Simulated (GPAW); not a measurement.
# AlCu (P-1) in GPAW: a series of runs

The runs below take AlCu through optical spectrum, with PBE.

All numbers are computed with GPAW 26.7.0; they aren't measurements. Logs are shortened: lines on timing, memory, paths and dates and some standing lists are left out, and cuts for length are marked. The log counts tension as positive stress, the text compression.

## Step 1: The structure

The typed cell holds 10 atoms: a = 4.029 Å, b = 6.273 Å, c = 6.282 Å, α = 65.49°, β = 71.36°, γ = 71.44°.

The cell comes from a database or a generator and needn't be the stable form of this composition.

## Step 2: Optical spectrum, PBE

File run.py:

```python
from ase.dft.bandgap import bandgap
from ase.io import read, write
from gpaw import GPAW, PW
from gpaw.response.df import DielectricFunction

atoms = read('POSCAR')

calc = GPAW(mode=PW(400),
            xc='PBE',
            kpts={'size': (5, 3, 3), 'gamma': True},
            occupations={'name': 'fermi-dirac', 'width': 0.05},
            nbands=66,
            convergence={'density': 1e-06},
            maxiter=150,
            txt='gpaw.txt')
atoms.calc = calc
energy = atoms.get_potential_energy()
calc.write('gs.gpw')
write('result.traj', atoms)
print(f'Energy: {energy:.6f} eV')
print('Fermi level:', round(calc.get_fermi_level(), 4), 'eV')
print(f'Gap: {bandgap(calc)[0]:.4f} eV, direct: {bandgap(calc, direct=True)[0]:.4f} eV')

dense = calc.fixed_density(kpts={'size': (3, 2, 2), 'gamma': True},
                           nbands=121, convergence={'bands': 115, 'eigenstates': 1e-7},
                           update_fermi_level=True, txt='dense.txt')
dense.write('dense.gpw', mode='all')

df = DielectricFunction('dense.gpw', frequencies={'type': 'nonlinear', 'domega0': 0.05, 'omega2': 10},
                        eta=0.1, ecut=50, nbands=115, rate='eta', txt='df.txt')
for direction in ['x', 'y', 'z']:
    df.get_dielectric_function(xc='RPA', direction=direction, filename=f'df_{direction}.csv')
```

File POSCAR:

```
AlCu
1.0
    4.0285014096      0.0000000000      0.0000000000
    1.9968121970      5.9464815566      0.0000000000
    2.0077383278      2.0752969170      5.5791727562
Cu Al
5 5
Direct
    0.1090464200      0.2274545600      0.5543746400
    0.8909535800      0.7725454400      0.4456253600
    0.2603027900      0.7584930400      0.7241683700
    0.7396972100      0.2415069600      0.2758316300
    0.0000000000      0.0000000000      0.0000000000
    0.3768320900      0.0062290800      0.2394082900
    0.6231679100      0.9937709200      0.7605917100
    0.1548502900      0.5395164400      0.1504225900
    0.8451497100      0.4604835600      0.8495774100
    0.5000000000      0.5000000000      0.5000000000
```

Potentials or basis: GPAW PAW data sets (gpaw-data 1.2.1), pw.

Command:

```sh
$ OMP_NUM_THREADS=1 python run.py
```

gpaw.txt:

```text
__  _  _
 | _ |_)|_||  |
 |__||  | ||/\| - 26.7.0

Input parameters:
  mode=PW(ecut=400.0),
  convergence={'density': 1e-06},
  kpts=MonkhorstPack(size=(5, 3, 3), gamma=True),
  maxiter=150,
  nbands=66,
  occupations=Occupations(name='fermi-dirac', width=0.05),
  xc=XC(name='PBE')

Diagonalizing LCAO Hamiltonian
Converting LCAO to pw mode

                           Al

                     Cu  Al

                    Al    Cu
              Cu

              Al  Cu
             Al

       Cu

Atoms  # Å, Bohr magnetons
|   | symbol |        x |        y |        z |    initial magnetic moments |
|---|--------|----------|----------|----------|-----------------------------|
| 0 |     Cu | 2.006517 | 2.503046 | 3.092952 | ( 0.0000,  0.0000,  0.0000) |
| 1 |     Cu | 6.026535 | 5.518732 | 2.486221 | ( 0.0000,  0.0000,  0.0000) |
| 2 |     Cu | 4.017139 | 6.013229 | 4.040260 | ( 0.0000,  0.0000,  0.0000) |
| 3 |     Cu | 4.015913 | 2.008549 | 1.538912 | ( 0.0000,  0.0000,  0.0000) |
| 4 |     Cu | 0.000000 | 0.000000 | 0.000000 | ( 0.0000,  0.0000,  0.0000) |
| 5 |     Al | 2.011176 | 0.533884 | 1.335700 | ( 0.0000,  0.0000,  0.0000) |
| 6 |     Al | 6.021876 | 7.487894 | 4.243473 | ( 0.0000,  0.0000,  0.0000) |
| 7 |     Al | 2.003137 | 3.520396 | 0.839234 | ( 0.0000,  0.0000,  0.0000) |
| 8 |     Al | 6.029915 | 4.501382 | 4.739939 | ( 0.0000,  0.0000,  0.0000) |
| 9 |     Al | 4.016526 | 4.010889 | 2.789586 | ( 0.0000,  0.0000,  0.0000) |

Unit cell  # Å
| periodic |        x |        y |        z |  lengths |    angles |
|----------|----------|----------|----------|----------|-----------|
|      yes | 4.028501 | 0.000000 | 0.000000 | 4.028501 | 65.486877 |
|      yes | 1.996812 | 5.946482 | 0.000000 | 6.272791 | 71.361528 |
|      yes | 2.007738 | 2.075297 | 5.579173 | 6.282121 | 71.438090 |

Number of symmetries: 2
Symmetry operations  # r_c * U_cc + t_c -> r_c
|   | kind |            matrix            |
|---|------|------------------------------|
| 0 |  E   |  1, 0, 0,  0, 1, 0,  0, 0, 1 |
| 1 |  i   | -1, 0, 0,  0,-1, 0,  0, 0,-1 |

BZ-sampling:
  Number of BZ points: 45
  Number of IBZ points: 23

  Monkhorst-Pack size: [5, 3, 3]
  Monkhorst-Pack shift: [0, 0, 0]

K-points  # in reciprocal-cell coordinates
|     |                                coordinates |     weight |
|-----|--------------------------------------------|------------|
|   0 | (  0.00000000,   0.00000000,   0.00000000) | 0.02222222 |
|   1 | (  0.00000000,   0.00000000,   0.33333333) | 0.04444444 |
|   2 | (  0.00000000,   0.33333333,  -0.33333333) | 0.04444444 |
|   3 | (  0.00000000,   0.33333333,   0.00000000) | 0.04444444 |
|   4 | (  0.00000000,   0.33333333,   0.33333333) | 0.04444444 |
|   5 | (  0.20000000,  -0.33333333,  -0.33333333) | 0.04444444 |
|   6 | (  0.20000000,  -0.33333333,   0.00000000) | 0.04444444 |
|   7 | (  0.20000000,  -0.33333333,   0.33333333) | 0.04444444 |
|   8 | (  0.20000000,   0.00000000,  -0.33333333) | 0.04444444 |
|   9 | (  0.20000000,   0.00000000,   0.00000000) | 0.04444444 |
| ... |                                            |            |
|  22 | (  0.40000000,   0.33333333,   0.33333333) | 0.04444444 |

Plane wave coefficients: 2446
Cutoff: 400.0 eV

Spin-components: 1 (collinear spins)
Bands:           66
Projectors:      55
Spin-degeneracy: 2
Datatype:        complex128

Parallelization:
  kpt:    1
  domain: 1
  band:   1

Density:
  Valence electrons: 70.0
  Components: 1
  Grid points: [20 30 30]
  Charge: 0.0  # |e|

Potential:
  Grid points: [20 30 30]

species:
  Cu:
    name:    Copper
    Z:       29.0
    valence: 11
    core:    18
    charge:  0.0  # [|e|]
    compensation charges:
      type: gauss
      rc: 0.33  # [Å]
      lmax: 2
    cutoffs:
      filter: 2.06  # [Å]
      core: 2.43  # [Å]
    projectors
    | kind |    occ | energy [eV] | rcut [Å] |
    |------|--------|-------------|----------|
    |   4s |  1.000 |      -4.609 |    1.164 |
    |   4p |  0.000 |      -0.698 |    1.164 |
    |   3d | 10.000 |      -5.039 |    1.058 |
    |    s |        |      22.603 |    1.164 |
    |    p |        |      26.513 |    1.164 |
    |    d |        |      22.172 |    1.058 |

    Using partial waves for Cu as LCAO basis

  Al:
    name:    Aluminium
    Z:       13.0
    valence: 3
    core:    10
    charge:  0.0  # [|e|]
    compensation charges:
      type: gauss
      rc: 0.34  # [Å]
      lmax: 2
    cutoffs:
      filter: 1.91  # [Å]
      core: 2.36  # [Å]
    projectors
    | kind |    occ | energy [eV] | rcut [Å] |
    |------|--------|-------------|----------|
    |   3s |  2.000 |      -7.753 |    1.085 |
    |   3p |  1.000 |      -2.712 |    1.085 |
    |    s |        |      19.459 |    1.085 |
    |    p |        |      24.499 |    1.085 |
    |    d |        |       0.000 |    1.085 |

    Using partial waves for Al as LCAO basis

Reference energy: -258124.375530  # eV

eigensolver:
  PPCG
  Converge bands: occupied
  niter=2

density mixing:
  MSR1-Mixer
  Pratt-step length: 0.05
  Maximum mixing coefficient: 0.75
  Old densities: 10
  SVD Regularization: 0.005
  Good broyden scale: 1.0
  Trust region scale: 1.0
  Backstep threshold: 4.0
  History deletion threshold: 6.0
  Fourier metric: weight=20.0, sigma=0.015

occupation numbers:
  Fermi-Dirac:
    width: 0.0500  # eV

poisson solver:
  ecut: 3200.0  # eV

xc functional:
  name: PBE with 2 nearest neighbor stencil

convergence criteria:
- Maximum integral of absolute [dens]ity change: 1e-06 electrons / valence electron
- Maximum [total energy] change in last 3 cyles: 0.0005 eV / valence electron
- Maximum integral of absolute [eigenst]ate change: 4e-08 eV^2 / valence electron
maximum number of iterations: 150

SCF iterations
|iter     | |      energy | eigst |  dens |
|---------|-|-------------|-------|-------|
|iter:   1| |  -48.588313 | +0.58 |       |
|iter:   2| |  -44.042460 | -1.06 | -0.79 |
|iter:   3| |  -40.028177 | -0.68 | -0.86 |
|iter:   4| |  -38.556578 | -1.63 | -1.36 |
|iter:   5| |  -38.489399 | -2.60 | -1.67 |
|iter:   6| |  -38.453316 | -2.95 | -1.74 |
|iter:   7| |  -38.438043 | -3.59 | -2.14 |
|iter:   8| |  -38.438005c| -4.52 | -2.77 |
|iter:   9| |  -38.437921c| -5.04 | -3.13 |
|iter:  10| |  -38.437856c| -5.71 | -3.43 |
|iter:  11| |  -38.437858c| -6.71 | -3.86 |
|iter:  12| |  -38.437858c| -7.48c| -4.11 |
|iter:  13| |  -38.437857c| -8.13c| -4.50 |
|iter:  14| |  -38.437857c| -8.55c| -5.23 |
|iter:  15| |  -38.437857c| -8.27c| -5.40 |
|iter:  16| |  -38.437857c| -9.53c| -6.06c|

Converged in 16 steps
Energy contributions relative to reference atoms: (reference = -258124.375530)

Energy contributions:
  Kinetic:         -48.076920
  Coulomb:          44.488321
  Zero:              1.357540
  External:          0.000000
  Xc:              -36.200623
  Entropy:          -0.012351
  Spinorbit:         0.000000
  ----------------------------
  Free energy:     -38.444032
  Extrapolated:    -38.437857

dipole moment: (-17.730582, -17.705699, -12.314371)  # |e|*Ang

Fermi level: 8.393
Eigenvalues  # (at kpt = [0.000, 0.000, 0.000])
| band index |      eig [eV] | occ [0-2] |
|------------|---------------|-----------|
|          0 |        -2.763 |     2.000 |
|        ... |               |           |
|         26 |         5.017 |     2.000 |
|         27 |         5.067 |     2.000 |
|         28 |         5.351 |     2.000 |
|         29 |         5.580 |     2.000 |
|         30 |         5.694 |     2.000 |
|         31 |         6.076 |     2.000 |
[... 8 lines left out ...]
|         40 |        11.816 |     0.000 |
|         41 |        12.465 |     0.000 |
|        ... |               |           |
|         65 |        21.489 |     0.000 |

No gap
No difference between direct/indirect transitions
# Writing to gs.gpw (mode='')
```

stdout:

```text
Energy: -38.437857 eV
Fermi level: 8.3931 eV
Gap: 0.0000 eV, direct: 0.0000 eV
```

Run time: 4.4 min. Hardware: 1 thread of Arm Neoverse V1, shared host; peak memory 0.6 GiB.

Results:

| Quantity | Value |
| --- | --- |
| Free energy | -38.4440 eV |
| Band gap on the k mesh | none (metal or under the smearing width) |

Dielectric function (mean over the directions given):
```csv
energy (eV),real part,imaginary part
0.51,-115.74,86.64
0.88,-16.05,61.96
1.43,14.62,63.13
1.89,-57.94,60.24
2.42,-5.77,22.41
2.79,-18.74,44.30
3.30,-18.39,11.50
3.76,-16.18,13.91
4.30,-13.64,6.15
4.79,-8.12,5.43
5.16,-7.76,5.24
5.68,-6.06,4.56
6.15,-5.80,3.89
6.63,-5.12,3.10
7.12,-4.62,2.38
7.55,-3.51,1.98
8.07,-3.08,2.02
8.52,-2.73,1.95
9.08,-2.31,1.81
9.56,-2.09,1.42
9.96,-1.81,1.43
10.46,-1.64,1.37
10.88,-1.59,1.31
11.41,-1.50,1.11
11.96,-1.46,0.88
12.30,-1.26,0.71
12.77,-1.04,0.61
13.36,-0.83,0.61
13.85,-0.68,0.53
14.35,-0.60,0.51
14.73,-0.51,0.52
15.26,-0.45,0.42
15.80,-0.31,0.45
16.36,-0.26,0.36
16.93,-0.13,0.34
17.36,-0.11,0.37
17.96,-0.03,0.33
18.58,0.00,0.31
19.22,0.08,0.27
19.87,0.13,0.26
```

Caveat: the k mesh is coarse (spacing up to 0.56 Å⁻¹), so the values aren't converged; the intraband term hangs on this k mesh; the long-wavelength limit can be off by several per cent where d states take part; spectra need much finer meshes, so this one isn't converged; independent-particle spectra lack excitons.

## Step 3: Optical spectrum, PBE

This run uses another cell than the first one, of 13.64 Å³/atom, 1.020 times its volume.

run.py is that of step 2.

POSCAR: that of step 2 with these lines changed.

```diff
@@ -2,5 +2,5 @@
 1.0
-    4.0285014096      0.0000000000      0.0000000000
-    1.9968121970      5.9464815566      0.0000000000
-    2.0077383278      2.0752969170      5.5791727562
+    4.0557218394      0.0000000000      0.0000000000
+    2.0103045806      5.9866617049      0.0000000000
+    2.0213045388      2.0893196188      5.6168710130
 Cu Al
```

Potentials or basis: GPAW PAW data sets (gpaw-data 1.2.1), pw.

Command:

```sh
$ OMP_NUM_THREADS=1 python run.py
```

gpaw.txt:

```text
__  _  _
 | _ |_)|_||  |
 |__||  | ||/\| - 26.7.0

Input parameters:
  mode=PW(ecut=400.0),
  convergence={'density': 1e-06},
  kpts=MonkhorstPack(size=(5, 3, 3), gamma=True),
  maxiter=150,
  nbands=66,
  occupations=Occupations(name='fermi-dirac', width=0.05),
  xc=XC(name='PBE')

Diagonalizing LCAO Hamiltonian
Converting LCAO to pw mode

                           Al

                     Cu  Al

                    Al    Cu
              Cu

              Al  Cu
             Al

       Cu

Atoms  # Å, Bohr magnetons
|   | symbol |        x |        y |        z |    initial magnetic moments |
|---|--------|----------|----------|----------|-----------------------------|
| 0 |     Cu | 2.020075 | 2.519959 | 3.113851 | ( 0.0000,  0.0000,  0.0000) |
| 1 |     Cu | 6.067256 | 5.556022 | 2.503020 | ( 0.0000,  0.0000,  0.0000) |
[... 159 lines left out ...]
|iter:   3| |  -39.919062 | -0.70 | -0.86 |
|iter:   4| |  -38.657189 | -1.68 | -1.38 |
|iter:   5| |  -38.597835 | -2.62 | -1.66 |
|iter:   6| |  -38.558324 | -2.96 | -1.73 |
|iter:   7| |  -38.544515 | -3.62 | -2.17 |
|iter:   8| |  -38.544463c| -4.53 | -2.76 |
|iter:   9| |  -38.544314c| -5.06 | -3.13 |
|iter:  10| |  -38.544273c| -5.87 | -3.47 |
|iter:  11| |  -38.544275c| -6.61 | -3.86 |
|iter:  12| |  -38.544275c| -7.51c| -4.17 |
|iter:  13| |  -38.544274c| -8.14c| -4.54 |
|iter:  14| |  -38.544274c| -8.50c| -5.18 |
|iter:  15| |  -38.544274c| -8.36c| -5.42 |
|iter:  16| |  -38.544274c| -9.71c| -6.03c|

Converged in 16 steps
Energy contributions relative to reference atoms: (reference = -258124.375530)

Energy contributions:
  Kinetic:         -55.526570
  Coulomb:          50.194245
  Zero:              1.351026
  External:          0.000000
  Xc:              -34.556754
  Entropy:          -0.012441
  Spinorbit:         0.000000
  ----------------------------
  Free energy:     -38.550494
  Extrapolated:    -38.544274

dipole moment: (-17.833159, -17.808132, -12.385613)  # |e|*Ang

Fermi level: 8.160
Eigenvalues  # (at kpt = [0.000, 0.000, 0.000])
| band index |      eig [eV] | occ [0-2] |
|------------|---------------|-----------|
|          0 |        -2.845 |     2.000 |
|        ... |               |           |
|         26 |         4.837 |     2.000 |
|         27 |         4.886 |     2.000 |
|         28 |         5.160 |     2.000 |
|         29 |         5.385 |     2.000 |
|         30 |         5.499 |     2.000 |
|         31 |         5.869 |     2.000 |
[... 8 lines left out ...]
|         40 |        11.498 |     0.000 |
|         41 |        12.123 |     0.000 |
|        ... |               |           |
|         65 |        21.507 |     0.000 |

No gap
No difference between direct/indirect transitions
# Writing to gs.gpw (mode='')
```

df.txt:

```text
NonLinearFrequencyDescriptor(from 0.000 to 44.491 eV, 314 points)
NonLinearFrequencyDescriptor(from 0.000 to 44.491 eV, 314 points)

Calculating chi0 body with:
    Ground state adapter containing:
    Number of spins: 1
    Number of kpoints: 12
    Number of irreducible kpoints: 8
    Number of completely occupied states: 32
    Number of partially occupied states: 37

    Linear response parametrization:
    q_c: [0.0, 0.0, 0.0]
    Number of frequency points: 314
[... 42 lines left out ...]
    Number of spins: 1
    Number of kpoints: 12
    Number of irreducible kpoints: 8
    Number of completely occupied states: 32
    Number of partially occupied states: 37

Symmetries of q_c:
    Direct symmetries (Uq -> q): 2
    Indirect symmetries (TUq -> q): 0
In total 2 allowed symmetries.

Integral kind: intraband
Plasma frequency:
[[3.17+0.j   0.  +1.51j 4.61+0.j  ]
 [0.  +1.51j 2.17-0.j   0.  +3.94j]
 [4.61+0.j   0.  +3.94j 8.55-0.j  ]]

Finished calculating chi0
```

It took 4.4 min on 1 thread of Arm Neoverse V1, shared host; peak memory 0.62 GiB.

What came out:

* Free energy: -38.5505 eV
* Band gap on the k mesh: none (metal or under the smearing width)

Dielectric function (mean over the directions given):
```csv
energy (eV),real part,imaginary part
0.51,-106.40,86.40
0.88,-14.75,61.74
1.43,20.14,62.24
1.89,-52.91,44.58
2.42,-1.90,27.13
2.79,-27.65,41.35
3.30,-15.81,13.85
3.76,-16.58,11.92
4.30,-12.32,5.65
4.79,-8.19,5.66
5.16,-7.55,5.14
5.68,-6.40,4.67
6.15,-5.87,3.67
6.63,-4.94,3.11
7.12,-4.38,2.14
7.55,-3.44,2.10
8.07,-2.98,1.92
8.52,-2.71,1.70
9.08,-2.54,1.71
9.56,-2.03,1.39
9.96,-1.85,1.40
10.46,-1.69,1.35
10.88,-1.66,1.30
11.41,-1.55,1.07
11.96,-1.38,0.73
12.30,-1.19,0.64
12.77,-0.95,0.57
13.36,-0.81,0.57
13.85,-0.67,0.54
14.35,-0.54,0.49
14.73,-0.51,0.48
15.26,-0.37,0.40
15.80,-0.34,0.42
16.36,-0.22,0.33
16.93,-0.11,0.36
17.36,-0.09,0.33
17.96,-0.02,0.35
18.58,0.02,0.29
19.22,0.09,0.26
19.87,0.15,0.24
```

Caveat: the k mesh is coarse (spacing up to 0.56 Å⁻¹), so the values aren't converged; the intraband term hangs on this k mesh; the long-wavelength limit can be off by several per cent where d states take part; spectra need much finer meshes, so this one isn't converged; independent-particle spectra lack excitons.

(Part 1 of 2 ends here.)
